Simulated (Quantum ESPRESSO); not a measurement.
# CrN under changes of volume

One of the cells (10.646 Å³/atom); the others are scaled copies at fixed shape and fractional positions:

```
Cr N
1.0
     0.00000    2.19986    2.19986
     2.19986    0.00000    2.19986
     2.19986    2.19986    0.00000
Cr N
1 1
Cartesian
  3.2998 3.2998 3.2998
  0.0000 0.0000 0.0000
```

The cell comes from a database or a generator and needn't be the stable form of this composition.

| Item | Value |
| --- | --- |
| Program | Quantum ESPRESSO 7.5 |
| Functional | PBEsol |
| Potentials or basis | GBRV 1.5 PBEsol |
| Cutoff | 612 eV |
| Density cutoff | 4898 eV |
| k mesh | 10 × 10 × 10 |
| Occupations | fermi-dirac, width 0.05 eV |
| Spin | collinear spin, ferromagnetic start |
| Starting moments | [3.0, 0.0] μB |

```tsv
volume (Å³/atom)	energy over the lowest point (meV/atom)	pressure (GPa)	moment (μB per cell)
10.007	1.66	3.2	1.66
10.220	0.00	-1.0	1.77
10.433	3.49	-5.1	1.85
10.646	12.63	-9.2	1.90
10.859	26.97	-12.8	1.94
11.072	45.77	-15.9	1.99
11.285	?	?	?
```

Question: What does the run at 11.285 Å³/atom give?

Answer: Energy over the lowest point 68.49 meV/atom; pressure -18.8 GPa; moment 2.03 μB per cell.

Worked out: A Birch-Murnaghan fit of order 3 (a polynomial in V^(-2/3)) to the other rows has its minimum at 10.18 Å³/atom with B0 = V·E''(V) = 203 GPa (rough, since the energies scatter). It gives 69.36 meV/atom at 11.285 Å³/atom, against the run's 68.49, and -dE/dV = -19.4 GPa, against -18.8. A parabola through the other rows of the moment, of slope 0.0265 μB per Å³/atom there, extrapolates to 2.00 μB, against the run's 2.03.

Energies are extrapolated to zero smearing.

Caveats: a cell with one magnetic atom can't hold antiferromagnetic order, which such compounds often take.

Timing: 7 timed runs behind this (PBEsol single point; inputs of 2 atoms) took 13 to 16 s of wall time each (median 14 s), on 2 MPI ranks of Intel Xeon Platinum 8259CL (Skylake/Cascade Lake). Launch command: `OMP_NUM_THREADS=1 mpirun -n 2 pw.x -nk 2 -in pw.in > pw.out`. The hosts were shared with other jobs.
